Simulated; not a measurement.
Two runs on CoS

The cell comes from COD entry 1011037, which wasn't checked; take it as a given geometry. It is an old determination, and later ones may differ. The listed cell was then made from it by scaling, straining or moving an atom.

First run: DFT, PBE, PAW with the program's default frozen-core files, scalar-relativistic.

Command: `dft run input.yaml --threads 1 --pin off --max-ram 6144MiB --backend cpu --events-out ev --progress --plain --runs-dir out` The run took 49 s on 1 thread of Arm Neoverse V2, with other jobs on the host.

```yaml
crystal:
  lattice:
    - [3.3428865566, 0.0, 0.0]
    - [-1.6714432783, 2.89502468, 0.0]
    - [0.0, 0.0, 5.0979762411]
  atoms:
    - { symbol: Co, position: [0.0, 0.0, 0.0], spin: 2.0 }
    - { symbol: Co, position: [0.0, 0.0, 0.5], spin: 2.0 }
    - { symbol: S, position: [0.3333333333, 0.6666666667, 0.25] }
    - { symbol: S, position: [0.6666666667, 0.3333333333, 0.75] }
magnetization:
  spin_polarized: true
kpoints:
  mp_grid: { grid: [11, 11, 7] }
scf:
  occupations: { method: fermi_dirac, width: 0.05 }
hamiltonian:
  xc: pbe
  pseudopotentials: { kind: paw }
output:
  forces: true
  stress: true
  efg: { contact_densities: true }
  write_density: true
  write_potential: true
  elf: true
  volumetric_format: npy
relax:
  f_tol: 0.005
  max_steps: 80
  cell: {}
```

Result: converged; relaxed volume 12.455 Å³/atom; moment 0.00 μB; 39 SCF iterations in all.

The input is then changed:

```diff
@@ -15,4 +15,6 @@
 scf:
   occupations: { method: fermi_dirac, width: 0.05 }
+  n_extra_bands: 1
+  mixing: { preconditioner: none }
 hamiltonian:
   xc: pbe
@@ -22,8 +24,4 @@
   stress: true
   efg: { contact_densities: true }
-  write_density: true
-  write_potential: true
-  elf: true
-  volumetric_format: npy
 relax:
   f_tol: 0.005
```

Task: What does the second run give?

Result: It was refused before any iteration. The program says:
```
Error: inconsistent input (scf.n_extra_bands): n_bands = 24 cannot host the net starting moment |Σ_I m_I| = 4.0000 μB: with N_el = 46 the majority spin channel must hold (N_el + |M|)/2 = 25.0000 electrons at no more than one per band — at least 25 bands (24 bands cap the reachable moment at 2·n_bands − N_el = 2.0000 μB); raise scf.n_extra_bands until at least 25 bands are solved (omitted, it auto-derives to 30) or lower the seeds (crystal.atoms[].spin / magnetization.per_species / magnetization.initial_magnetization)
```
